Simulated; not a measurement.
**NiPt: the effect of functional**

NiPt:

```
Pt Ni
1.0
     2.74560    0.00000    0.00000
     0.00000    2.74560    0.00000
     0.00000    0.00000    3.62541
Pt Ni
1 1
Cartesian
  0.0000 0.0000 0.0000
  1.3728 1.3728 1.8127
```

The cell comes from a database or a generator and needn't be the stable form of this composition.

The cell isn't the ideal one: volume scaled by 1.04.

Alike in all runs:

* Program: an electronic-structure code
* Task: single point
* Potentials or basis: all-electron LAPW, scalar-relativistic
* Cutoff: 282 eV (chosen from the basis error)
* Basis error allowed: 0.001 eV/atom
* k mesh: 10 × 10 × 8
* Occupations: fermi-dirac, width 0.05 eV
* Spin: collinear spin, ferromagnetic start
* Starting moments: [0.0, 1.0] μB

**Question.** One run gave: pressure -13.4 GPa; moment 1.14 μB. Which functional did it use?
A. PBEsol
B. LDA
C. r2SCAN

**Answer.** A.

| functional | pressure (GPa) | moment (μB) |
| --- | --- | --- |
| LDA | -19.3 | 1.07 |
| PBEsol | -13.4 | 1.14 |
| r2SCAN | -8.2 | 1.41 |

Wall time of the runs with 2 atoms in the input: PBEsol single point, 61 s; LDA single point, 66 s; r2SCAN single point, 4.4 min. They ran on 2 threads of Arm Neoverse V1. This isn't a like-for-like benchmark. The hosts were shared with other jobs. The program was a development build.
